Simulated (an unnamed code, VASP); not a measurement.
Given: the input of a run of VASP 6.6.1 on AlPt3.

INCAR

```
PREC     = Accurate       # precision mode
ENCUT    = 520            # plane-wave cutoff, eV
EDIFF    = 1E-7           # SCF threshold, eV
ISMEAR   = -1             # smearing method
SIGMA    = 0.05           # smearing width, eV
LREAL    = False          # projectors in reciprocal space
LASPH    = True           # aspherical terms in the spheres
NELM     = 60             # most SCF steps
ALGO     = Normal         # electronic algorithm
ISIF     = 2              # what is computed and relaxed
LWAVE    = False          # write WAVECAR
LCHARG   = False          # write CHGCAR
GGA      = PE             # functional
NBANDS   = 24             # bands
```

KPOINTS

```
regular mesh
0
Gamma
  7 7 7
```

File POSCAR:

```
AlPt3
1.0
    3.8899317400      0.0000000000      0.0000000000
    0.0000000000      3.8899317400      0.0000000000
    0.0000000000      0.0000000000      3.8899317400
Pt Al
3 1
Direct
    0.4954050000     -0.0120100000      0.5023460000
    0.4993190000      0.5086710000      0.0015220000
    0.0065300000      0.4979330000      0.5091190000
    0.0080300000     -0.0046630000     -0.0058940000
```

Potentials or basis: VASP PAW PBE potentials, release 64 (Pt, Al).

Launch:

```console
$ cat potpaw_PBE.64/Pt/POTCAR potpaw_PBE.64/Al/POTCAR > POTCAR
$ mpirun -np 1 vasp_std > vasp.out
```

Question: Set up the same calculation for the unnamed code. Potentials there: unnamed-code PAW.

Answer: As run (the cutoff follows the program's own potentials):

input.yaml

```yaml
crystal:
  lattice:
    - [3.88993174, 0.0, 0.0]
    - [0.0, 3.88993174, 0.0]
    - [0.0, 0.0, 3.88993174]
  atoms:
    - { symbol: Pt, position: [0.495405, -0.01201, 0.502346] }
    - { symbol: Pt, position: [0.499319, 0.508671, 0.001522] }
    - { symbol: Pt, position: [0.00653, 0.497933, 0.509119] }
    - { symbol: Al, position: [0.00803, -0.004663, -0.005894] }
hamiltonian:
  xc: pbe
  pseudopotentials: { kind: paw }
kpoints:
  mp_grid: { grid: [7, 7, 7] }
scf:
  occupations: { method: fermi_dirac, width: 0.05 }
output:
  forces: true
  stress: true
  eigenvalues: true
```

Potentials or basis: unnamed-code PAW.

Launch:

```console
$ dft run input.yaml --threads 2 --pin off --max-ram 5120MiB --backend cpu --events-out ev --progress --plain --runs-dir out
```

Both were run:

|  | VASP | unnamed code | unnamed code less VASP |
| --- | --- | --- | --- |
| gap on the k mesh at the Fermi level (eV) | none | none | - |
| pressure (GPa) | 5.7 | 6.1 | +0.40 |
| largest component of the traceless stress (GPa) | 0.18 | 0.18 | +0.003 |
| rms of the force components (eV/Å) | 0.514 | 0.519 | +0.0041 |

Atom by atom the forces differ by 0.004 eV/Å (rms over components). A gap of «none» marks a metal or a gap that the smearing closes. With one functional, cell and mesh, what is left measures potentials, basis and numerics. The two sets of potentials don't hold the same shells in valence.

The runs have no spin-orbit coupling, so splittings on Pt are missing.

Time and hardware:

- unnamed code: 12 s of wall time on 2 threads of an Arm Neoverse V2, started by `dft run input.yaml --threads 2 --pin off --max-ram 5120MiB --backend cpu --events-out ev --progress --plain --runs-dir out`.

Each time is that of a single run on a shared host, so it is rough. A run may also have computed things that aren't shown. The unnamed code was a development build. These times show the scale of the cost.
